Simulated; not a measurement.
Ba:

```
CELL_PARAMETERS angstrom
4.31161 0.00000 0.00000
-2.15581 3.73397 0.00000
0.00000 0.00000 3.91341
ATOMIC_POSITIONS crystal
Ba 0.00000 0.00000 0.00000
```

This isn't the form of Ba at room conditions, which is bcc.

```yaml
Program: an electronic-structure code
Task: relaxation of cell and atoms
Functional: PBEsol
Dispersion: D4
Potentials_or_basis: built-in PAW
Cutoff: "420 eV (not typed: the program's choice for these potentials)"
k_mesh: 7 × 7 × 7
Occupations: fermi-dirac, width 0.05 eV
Spin: no spin polarisation
```

At the start: volume 63.00 Å³/atom.

Question: Where does the relaxation end?

Answer: It ends after 5 steps and the volume is 53.50 Å³/atom (-15.1 %); space group P6/mmm (No. 191, to 0.05 Å).

Step by step:
```
step  energy change (eV)  largest force (eV/Å)  volume (Å³)
   1              0.0000                0.0000        63.00
   2             -0.0144                0.0000        60.87
   3             -0.0398                0.0000        53.33
   4             -0.0399                0.0000        53.50
   5             -0.0398                0.0000        53.50
```

Final structure:
```
Ba
1.0
     4.05319    0.00000    0.00000
    -2.02659    3.51016    0.00000
     0.00000    0.00000    3.76010
Ba
1
Direct
  0.00000 0.00000 0.00000
```

Caveat: the volume moved by over 15 %; the plane-wave basis is chosen anew once the cell has moved, so the energies of steps on either side of that aren't comparable; pairwise dispersion overbinds metals, which lowers pressure and volume; the PAW data sets come from PBE, with cores solved anew for the run's functional, which leaves a small shift of forces and pressure.

The PBEsol+D4 cell relaxation behind this took 4.3 s (wall time) on 2 threads of Arm Neoverse V1, with a peak memory of 0.31 GiB. The command was `dft run input.yaml --threads 2 --pin off --max-ram 5632MiB --backend cpu --events-out ev --progress --plain --runs-dir out`. The host was shared, and the program was a development build.
